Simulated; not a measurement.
NaFeO2:

```xyz
4
Lattice="1.5090 0.8712 5.3371 -1.5090 0.8712 5.3371 0.0000 -1.7424 5.3371" Properties=species:S:1:pos:R:3 pbc="T T T"
Fe    0.0000    0.0000    8.0056
Na    0.0000    0.0000    0.0000
O     0.0000    0.0000    3.7604
O     0.0000    0.0000   12.2508
```

The cell is a database's computed one.

Base run:

```yaml
Program: an electronic-structure code
Functional: LDA
Potentials_or_basis: built-in PAW
Cutoff: "420 eV (not typed: the program's choice for these potentials)"
k_mesh: 10 × 10 × 10
Occupations: fermi-dirac, width 0.05 eV
Spin: collinear spin, ferromagnetic start
Starting_moments: "[3.0, 0.0, 0.0, 0.0] μB"
```

Its results: band gap on the k mesh none (metal or under the smearing width); pressure -9.2 GPa; net moment 4.30 μB per cell; site moments Fe +3.43; Na +0.01; O +0.26 μB; largest force 0.480 eV/Å.

**Question.** After a change of settings the same cell gave: band gap on the k mesh none (metal or under the smearing width); pressure -0.7 GPa; net moment 4.79 μB per cell; site moments Fe +3.72; Na +0.01; O +0.34 μB; largest force 0.098 eV/Å. Which change was it?
A. functional from LDA to HSE03; k mesh from 10 × 10 × 10 to 5 × 5 × 5
B. functional from LDA to HSEsol; k mesh from 10 × 10 × 10 to 5 × 5 × 5
C. functional from LDA to PBEsol

**Answer.** C.

PBEsol binds less tightly than LDA, so the same cell stands under more pressure.

Caveats: a cell with one magnetic atom can't hold antiferromagnetic order, which such compounds often take; semilocal functionals often make such compounds metallic where correlation or magnetic order opens a gap, which also shifts bond lengths; the PAW data sets come from PBE, with cores solved anew for the run's functional, which leaves a small shift of forces and pressure.

Runs at the PBE level aren't shown here.

Wall time of the runs with 4 atoms in the input: PBEsol band structure, 9.6 s; LDA band structure, 32 s; HSEsol band structure, 7.6 min; HSE03 band structure, 7.6 min. They ran on 2 threads of Intel Xeon 6975P-C (Granite Rapids) or Intel Xeon Platinum 8259CL (Skylake/Cascade Lake). Launch command: `dft run input.yaml --threads 2 --pin off --max-ram 5632MiB --backend cpu --events-out ev --progress --plain --runs-dir out`. The times give a sense of scale, and aren't a controlled comparison. The hosts were shared with other jobs. The program was a development build.
